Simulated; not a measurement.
Density of states of Rb2S (Pnma, a = 8.288 Å, b = 5.105 Å, c = 9.980 Å, α = 90.00°, β = 90.00°, γ = 90.00°), in states per eV and primitive cell, averaged over bins of 0.5 eV. Computed with DFT r2SCAN, scalar-relativistic, plane waves, PAW.

Cutoff 500 eV; k points 4×6×4 on the computed 12-atom cell (Γ-centred); Gaussian smearing, width 0.02 eV; no spin polarisation.

The cell is relaxed at this level. The states (both spins) are summed by tetrahedra on a 6×9×6 mesh at the self-consistent density. Energies are bin centres; the table starts no lower than −8 eV and ends at 6 eV, or lower where the solved bands end.

The gap is 2.58 eV at this level, with the zero inside it.

```csv
E − E_F (eV),total,S 3p,Rb 5s,S 3s,Rb 4p
-1.90,17.67,14.49,2.39,0.08,0.22
-1.40,30.33,28.41,0.49,0.01,0.41
-0.90,0.00,0.00,0.00,0.00,0.00
-0.40,0.00,0.00,0.00,0.00,0.00
0.10,0.00,0.00,0.00,0.00,0.00
0.60,0.00,0.00,0.00,0.00,0.00
1.10,0.00,0.00,0.00,0.00,0.00
1.60,0.29,0.02,0.19,0.05,0.00
2.10,0.82,0.08,0.52,0.12,0.01
2.60,2.79,0.30,1.47,0.21,0.04
3.10,12.81,0.75,5.90,0.26,0.13
3.60,14.46,0.64,4.10,0.15,0.07
4.10,9.75,0.23,1.53,0.09,0.02
4.60,11.55,0.27,1.93,0.09,0.03
5.10,11.58,0.29,1.87,0.07,0.02
5.60,14.42,0.19,1.14,0.05,0.01
```

The columns after the total are the main Löwdin projections on the occupied valence shells of the potentials; 1 other is left out. The rest of the total lies in those, in shells that are empty in the free atom, which aren't projected, and between the atoms.

Whether Rb2S exists in this form wasn't checked.

Cost: 1 run of about 12 core-minutes, on Arm Neoverse V1 (shared hosts).